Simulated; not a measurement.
Does relaxation matter for the field gradients of SO2 with phosphorus replacing S?

Start: a supercell of SO2 (space group Aea2) built from a structure deposited in the COD, with all atoms left at the host's positions.

Space group C2 (No. 5); a = 11.8800, b = 12.2800, c = 12.1400 Å.

```
site  Wyckoff  site symmetry       x       y       z
   P       2a              2  0.0000  0.0000  0.0000
  S2       4c              1  0.7500  0.7500  0.0000
  S4       2a              2  0.0000  0.5000  0.0000
  S5       2b              2  0.0000  0.0000  0.5000
  S6       4c              1  0.7500  0.7500  0.5000
  S8       2b              2  0.0000  0.5000  0.5000
  S9       4c              1  0.0000  0.7500  0.7500
 S10       4c              1  0.7500  0.5000  0.7500
 S11       4c              1  0.2500  0.5000  0.7500
 S12       4c              1  0.0000  0.2500  0.7500
 O17       4c              1  0.8250  0.6910  0.9300
 O18       4c              1  0.5750  0.4410  0.9300
 O19       4c              1  0.0750  0.4410  0.9300
 O20       4c              1  0.8250  0.1910  0.9300
 O21       4c              1  0.8250  0.6910  0.4300
 O22       4c              1  0.5750  0.4410  0.4300
 O23       4c              1  0.0750  0.4410  0.4300
 O24       4c              1  0.8250  0.1910  0.4300
 O33       4c              1  0.0750  0.6910  0.8200
 O34       4c              1  0.8250  0.4410  0.8200
 O35       4c              1  0.3250  0.4410  0.8200
 O36       4c              1  0.0750  0.1910  0.8200
 O37       4c              1  0.0750  0.6910  0.3200
 O38       4c              1  0.8250  0.4410  0.3200
 O39       4c              1  0.3250  0.4410  0.3200
 O40       4c              1  0.0750  0.1910  0.3200
```

One atom of each set is listed; the run and its k-mesh use a cell of 48 atoms with edges of 12.14, 8.54, 8.54 Å.

All values are calculated (DFT, PBE, plane waves and PAW, scalar-relativistic, 420 eV cutoff, Γ-centred 2×2×2 k-points, Fermi–Dirac smearing 0.01 eV, cell charge +1), not measured.

The largest force at the start is 4.4 eV/Å. Relaxing the ions at fixed cell moves them by 1.392 Å at most (atom 37, O) and 0.672 Å rms.

| site | moved (Å) | first shell before | first shell after | V_zz before (10²¹ V/m²) | η before |
| --- | --- | --- | --- | --- | --- |
| P | 0.823 | 2 O at 1.43 Å, angle 119° | 4 O at 1.47–1.79 Å | 11.62 | 0.58 |
| S2 | 0.727 | 2 O at 1.43 Å, angle 119° | 2 O at 1.43–1.54 Å, angle 114° | -15.07 | 0.79 |
| S6 | 0.202 | 2 O at 1.43 Å, angle 119° | 2 O at 1.46 Å, angle 116° | -15.19 | 0.79 |
| S9 | 0.675 | 2 O at 1.43 Å, angle 119° | 2 O at 1.45–1.46 Å, angle 117° | -15.28 | 0.78 |
| S11 | 0.525 | 2 O at 1.43 Å, angle 119° | 2 O at 1.45–1.46 Å, angle 118° | -15.52 | 0.78 |
| S12 | 0.584 | 2 O at 1.43 Å, angle 119° | 2 O at 1.45–1.46 Å, angle 118° | -15.38 | 0.78 |
| O18 | 1.139 | 1 P at 1.43 Å | 1 P at 1.47 Å | 8.91 | 0.82 |
| O20 | 1.032 | 1 S at 1.43 Å | 1 S at 1.54 Å, 1 P at 1.79 Å, angle 133° | -9.64 | 0.11 |
| O35 | 0.794 | 1 S at 1.43 Å | 1 S at 1.46 Å | -9.76 | 0.14 |
| O36 | 0.830 | 1 S at 1.43 Å | 1 S at 1.46 Å | -9.84 | 0.14 |
| O37 | 1.392 | 1 S at 1.43 Å | 1 S at 1.45 Å | -9.98 | 0.16 |

Problem. How do the gradients change?

Solution. 

```tsv
site	V_zz after	η after	change of V_zz
P	-14.05	0.13	–
S2	-18.96	0.28	-3.89
S6	-15.68	0.62	-0.49
S9	-15.57	0.62	-0.29
S11	-15.18	0.64	+0.34
S12	-15.47	0.63	-0.09
O18	7.91	0.25	-1.00
O20	12.07	0.69	–
O35	-11.31	0.08	-1.55
O36	-11.66	0.28	-1.82
O37	-10.74	0.14	-0.76
```

The largest change of V_zz along a kept axis is on S2, from -15.07 to -18.96. The whole tensor moves most on S12, by 15.47 along its most changed direction. In per cent, |V_zz| changes by -2 to +26 on S, -11 to +19 on O (all sites that start above 2, bar those whose gradient vanishes or changes sign or whose main axis turns by over 40°). Where |V_zz| stays above 0.1 and the axes keep their order, η moves most on O18, from 0.82 to 0.25. On O36 V_xx and V_yy change places (or their axes turn by over 50°), so the two values of η hide a larger change. On P, O20 the largest principal value lies along another axis in the second run, so the two V_zz can't be compared directly. The table leaves out 15 of the 26 sites, with |V_zz| up to 15.80; their tensors move by 9.19 at most along any direction. The statements above cover all sites. The electronic state changes along with the positions (a gap opens), so the changes aren't those of geometry alone. The host's own positions weren't relaxed first, so part of the change far from the defect can be the host's relaxation.

The defect repeats with the cell of 48 atoms, so it feels its images: sites between two images don't show the values beside a lone defect, and zeros or small values of η there can come from the images' arrangement. O and S carry a gradient in the pure host already, so the values there aren't the defect's effect alone. A uniform background compensates the cell's charge.
Before: The run isn't spin-polarised, and a state with spin may lie lower. Forces reach 2.0 eV/Å even beyond 5.5 Å from the defect, so the host's positions may themselves be off equilibrium. The defect cell has no gap above 0.1 eV on its mesh, so the values can hang on the smearing and the k-mesh. The cell keeps the host's lattice, where the PBE pressure is 6 GPa (in a charged cell this depends on the convention for the mean potential). The neighbours have not yet relaxed around the defect (largest force 4.4 eV/Å), so the values at and beside it are those of a strained start, not of the defect in a real crystal.
After: The relaxation keeps the site symmetry 2 of the start, so the impurity can move only along its axis; a start off the site could end lower.

Of two timed runs behind this (inputs of 48 atoms), the shorter took 56 s of wall time and the longer 13 min, on 4 threads of Intel Xeon Platinum 8259CL (Skylake/Cascade Lake). Launch command: `dft run input.yaml --threads 4 --pin off --max-ram 8192MiB --backend cpu --events-out ev --progress --plain --runs-dir out`. The machines were shared, and the program was a development build.
